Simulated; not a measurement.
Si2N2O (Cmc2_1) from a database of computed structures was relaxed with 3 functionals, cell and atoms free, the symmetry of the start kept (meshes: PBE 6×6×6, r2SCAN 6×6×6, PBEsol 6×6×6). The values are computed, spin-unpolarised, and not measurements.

The r2SCAN result:
```cif
data_structure
_symmetry_space_group_name_H-M 'Cmc2_1'
_symmetry_Int_Tables_number 36
_cell_length_a 8.8867
_cell_length_b 5.5002
_cell_length_c 4.8558
_cell_angle_alpha 90.000
_cell_angle_beta 90.000
_cell_angle_gamma 90.000
_cell_volume 237.34
loop_
_atom_site_label
_atom_site_type_symbol
_atom_site_symmetry_multiplicity
_atom_site_Wyckoff_symbol
_atom_site_fract_x
_atom_site_fract_y
_atom_site_fract_z
_atom_site_occupancy
Si1 Si 8 b 0.17677 0.15069 0.27090 1
N1 N 8 b 0.21825 0.12419 0.61576 1
O1 O 4 a 0.50000 0.71076 0.21941 1
```

Space group Cmc2_1 (No. 36), orthorhombic; conventional cell a = 8.887 Å, b = 5.500 Å, c = 4.856 Å, 11.87 Å³ an atom. Around Si lie 1 O at 1.62 Å and 3 N at 1.72–1.73 Å; around N lie 3 Si at 1.72–1.73 Å; around O lie 2 Si at 1.62 Å.

(1) Order the functionals by the relaxed volume, smallest first.
A. PBEsol
B. r2SCAN
C. PBE

(2) What lattice does PBEsol give?

(3) How does the cell change with PBE?

(4) Held at the r2SCAN cell, what mean stress does PBE find, and does its sign point to its own minimum?

Answers

(1) B (11.87 Å³/atom), A (11.97 Å³/atom), C (12.18 Å³/atom).

(2) a = 8.921 Å, b = 5.518 Å, c = 4.865 Å; the volume differs by +0.9 % from r2SCAN's. Si has 1 O at 1.63 Å and 3 N at 1.73 Å; N has 3 Si at 1.73 Å; O has 2 Si at 1.63 Å.

(3) a = 8.963 Å, b = 5.548 Å, c = 4.897 Å; the volume differs by +2.6 % from r2SCAN's. Si is surrounded by 1 O at 1.64 Å and 3 N at 1.73–1.74 Å; N is surrounded by 3 Si at 1.73–1.74 Å; O is surrounded by 2 Si at 1.64 Å.

(4) Yes. PBE +5.26 GPa, and its relaxed volume is +2.6 % from r2SCAN's. Compression counts positive, so a positive stress asks for a larger cell.

Wall time of the runs with 10 atoms in the input: PBE band structure, 3.3 s; PBEsol relaxation, 11 s; PBE relaxation, 13 s; r2SCAN relaxation, 14 s. They ran on 4 threads of AMD EPYC 9B45 (Zen 5). Launch command: `dft run input.yaml --threads 4 --pin off --max-ram 6451MiB --backend cpu --events-out ev --progress --plain --runs-dir out`. This isn't a like-for-like benchmark. The hosts were shared, so the times are rough. The program was a development build.
